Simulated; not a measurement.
Take a crystal in which Pb has been replaced by Sn on all its sites, with the cell rescaled by a rough guess (in some cases also distorted within its space group) and nothing relaxed:

```cif
data_structure
_symmetry_space_group_name_H-M 'P 1'
_symmetry_Int_Tables_number 1
_cell_length_a 3.9903
_cell_length_b 3.9903
_cell_length_c 3.9903
_cell_angle_alpha 90.000
_cell_angle_beta 90.000
_cell_angle_gamma 90.000
_cell_volume 63.54
loop_
_atom_site_label
_atom_site_type_symbol
_atom_site_fract_x
_atom_site_fract_y
_atom_site_fract_z
_atom_site_occupancy
Pt1 Pt 0.00000 0.50000 0.50000 1
Pt2 Pt 0.50000 0.00000 0.50000 1
Pt3 Pt 0.50000 0.50000 0.00000 1
Sn1 Sn 0.00000 0.00000 0.00000 1
```

Method: DFT PBE, scalar-relativistic, plane waves, PAW.

Plane waves to 420 eV, a k mesh through Γ of 10×10×10 on the computed 4-atom cell and Gaussian smearing (0.10 eV); no spin polarisation.

Will this cell want to expand or contract, and how hard?

The pressure is 12.0 GPa (positive in compression), so the cell would expand.

Is it a metal on this mesh?

Yes, a band crosses the Fermi level.

What is its energy against the elements in their standard states?

-0.337 eV/atom at this unrelaxed geometry, with the elements in the same functional.

Spin-orbit coupling is left out, which matters for the bands of heavy elements.

Cost: 3 timed runs behind this took 4.2 to 6.6 s of wall time each, on one thread (processor not recorded). Of these: PBE single point, 4.5 s. The program was a development build.
